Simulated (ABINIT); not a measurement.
Runs of ABINIT 10.8.3 (patched build) on LaSb. It takes space group Fm-3m (No. 225, cubic). The conventional cell has a = 6.490 Å, b = 6.490 Å, c = 6.490 Å, α = 90.00°, β = 90.00°, γ = 90.00°. La (site symmetry m-3m) is surrounded by 6 Sb at 3.25 Å. Around Sb (site symmetry m-3m) lie 6 La at 3.25 Å. 

| task | level | potentials or basis | k mesh | cutoff (eV) | fine-grid cutoff | mesh quality | gap on the mesh (eV) | pressure (GPa) |
| --- | --- | --- | --- | --- | --- | --- | --- | --- |
| single point | r2SCAN | JTH PAW PBE v2.0 | 4 × 4 × 4 | 653 | 1251.72 eV | coarse | none | 2.1 |
| single point | PBEsol | JTH PAW PBE v2.0 | 9 × 9 × 9 | 544 | 1088.46 eV | not flagged | none | -1.0 |
| band structure | rPW86PBE | JTH PAW PBE v2.0 | 7 × 7 × 7 | 544 | 1088.46 eV | not flagged | none | (b) |
| band structure | LDA-PZ | JTH PAW LDA v2.0 | 7 × 7 × 7 | 680 | 1278.94 eV | not flagged | none | -2.3 |
| band structure | PW91 | JTH PAW PBE v2.0 | 7 × 7 × 7 | 544 | 1088.46 eV | not flagged | none | 1.4 |
| band structure | PBEsol | JTH PAW PBE v2.0 | 7 × 7 × 7 | 544 | 1088.46 eV | not flagged | none | -0.9 |
| band structure | PBEsol | JTH PAW PBE v2.0 sp | 7 × 7 × 7 | 544 | 1088.46 eV | not flagged | none | -0.8 |
| single point | PBEsol | JTH PAW PBE v2.0 | 4 × 4 × 4 | 544 | 1088.46 eV | coarse | none | -0.8 |
| single point | PBE | JTH PAW PBE v2.0 | 6 × 6 × 6 | 544 | 1088.46 eV | not flagged | none | 1.6 |
| band structure | SOGGA | JTH PAW PBE v2.0 | 7 × 7 × 7 | 544 | 1088.46 eV | not flagged | none | -1.6 |
| band structure | RPBE | JTH PAW PBE v2.0 | 7 × 7 × 7 | 544 | 1088.46 eV | not flagged | none | (a) |

Alike in all rows: no spin polarisation; cell as given; smearing fermi-dirac 0.05 eV.

Question: Estimate the missing entries.

Answer: (a) 3.0; (b) 4.4.

Caveats: some runs use coarse meshes; the PAW data sets were made with another functional, which shifts forces and pressure a little (some runs); spin-orbit coupling is left out, which moves the levels of the heavy elements (some runs); this set keeps more shells in the core, which shifts pressures and gaps (some runs).

A k mesh can miss the band edges, and the runs leave out spin-orbit coupling on La, Sb.

A gap of «none» marks a metal or a gap under the smearing width.

The runs don't all hold the same shells in valence.

Cost: 11 timed runs behind this (inputs of 2 atoms) took 20 s to 3.2 min of wall time each (median 2.4 min), on one thread of Arm Neoverse V1. For example: PBE single point, 32 s; r2SCAN single point, 66 s; PBEsol band structure (2 runs), 95 s to 3.1 min each; rPW86PBE band structure, 2.7 min; RPBE band structure, 3.1 min; LDA-PZ band structure, 3.2 min. Launch command: `abinit run.abi > log 2>&1`. Each time covers all that its run computed. The hosts were shared, so the times are rough.
